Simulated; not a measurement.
## Te2Au: equation of state with PBEsol

The system is Te2Au.

```
Au Te
1.0
     3.59735   -2.20730    0.00000
     3.59735    2.20730    0.00000
    -0.00336    0.00000    5.07030
Au Te
1 2
Cartesian
  0.0000 0.0000 0.0000
  2.2326 0.0000 3.6084
  4.9587 0.0000 1.4619
```

```
Program             : unnamed code
Task                : equation of state
Functional          : PBEsol
Potentials or basis : built-in PAW
Cutoff              : 420 eV
Density cutoff      : 1680 eV
k mesh              : 7 × 7 × 5
Occupations         : fermi-dirac, width 0.05 eV
Spin                : no spin polarisation
```

```json
{"Equilibrium volume": "26.00 Å³/atom", "Bulk modulus at fixed shape and positions": "81 GPa", "Pressure derivative of the bulk modulus": "5.1"}
```

Energy against volume, from the lowest point:
```tsv
volume (Å³/atom)	energy (meV/atom)
25.230	5.58
25.767	0.00
26.303	0.36
26.840	5.96
27.377	16.18
27.914	30.48
28.451	48.36
```

All runs of the series together: 30 s on 2 threads of AMD EPYC 7R13 Processor (Zen 3), on a shared host.

Caveat: the cell was scaled at fixed shape and fractional positions, which overstates the stiffness of a crystal with free parameters, most of all of layers and chains. The run has no spin-orbit coupling, so splittings on Au, Te are missing.
